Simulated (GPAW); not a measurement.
Wanted: an ASE script for a GPAW 26.7.0 run.

| Item | Value |
| --- | --- |
| Task | single point |
| Functional | PBE |
| Potentials or basis | GPAW PAW data sets (gpaw-data 1.2.1) |
| Cutoff | 800 eV |
| Basis | pw |
| k mesh | 10 × 10 × 10 |
| Occupations | fermi-dirac, width 0.05 eV |
| Spin | collinear spin, ferromagnetic start |
| Starting moments | [2.5, 0.0, 0.0] μB |
| Maxiter | 150 |

CeC2:

```
Ce C
1.0
    -1.93750    1.93750    3.23850
     1.93750   -1.93750    3.23850
     1.93750    1.93750   -3.23850
Ce C
1 2
Direct
  0.00000 0.00000 0.00000
  0.59890 0.59890 0.00000
  0.40110 0.40110 0.00000
```

One way to write it, as run:

run.py

```python
from ase import Atoms
from ase.dft.bandgap import bandgap
from ase.io import write
from ase.units import GPa
from gpaw import GPAW, PW

atoms = Atoms(['Ce', 'C', 'C'],
              cell=[[-1.9375, 1.9375, 3.2385],
                    [1.9375, -1.9375, 3.2385],
                    [1.9375, 1.9375, -3.2385]],
              scaled_positions=[[0.0, 0.0, 0.0],
                                [0.5989, 0.5989, 0.0],
                                [0.4011, 0.4011, 0.0]],
              pbc=True)
atoms.set_initial_magnetic_moments([2.5, 0.0, 0.0])

calc = GPAW(mode=PW(800),
            xc='PBE',
            kpts={'size': (10, 10, 10), 'gamma': True},
            occupations={'name': 'fermi-dirac', 'width': 0.05},
            nbands=24,
            convergence={'density': 1e-05, 'energy': 1e-05},
            maxiter=150,
            txt='gpaw.txt')
atoms.calc = calc
energy = atoms.get_potential_energy()
forces = atoms.get_forces()
stress = atoms.get_stress()
calc.write('gs.gpw')
write('result.traj', atoms)
print(f'Energy: {energy:.6f} eV')
print('Forces (eV/A):')
print(forces.round(4))
print('Stress (GPa):', (stress / GPa).round(3))
print('Moments:', calc.get_magnetic_moments().round(3))
print('Fermi level:', round(calc.get_fermi_level(), 4), 'eV')
print(f'Gap: {bandgap(calc)[0]:.4f} eV, direct: {bandgap(calc, direct=True)[0]:.4f} eV')
```

Potentials or basis: GPAW PAW data sets (gpaw-data 1.2.1), pw.

Launch:

```bash
$ OMP_NUM_THREADS=1 python run.py
```

It gave:

| Item | Value |
| --- | --- |
| Pressure | -3.6 GPa |
| Largest force | 1.715 eV/Å |
| Band gap on the k mesh | none (metal or under the smearing width) |
| Net moment | 0.65 μB per cell |
| Site moments | Ce +0.52; C -0.00 μB |

Caveat: one-centre terms of the f shell are cut off; the magnetic or orbital state may not be the lowest; spin-orbit coupling is left out, which moves the levels of the heavy elements; without U or exact exchange the f levels are misplaced, which can close gaps and shift moments and volumes; forces of over 1 eV/Å show positions far from the minimum, so gaps and moduli don't describe the material at rest.

Run time: 6 min on 1 thread of Arm Neoverse V2, on a shared host, peak memory 0.47 GiB.
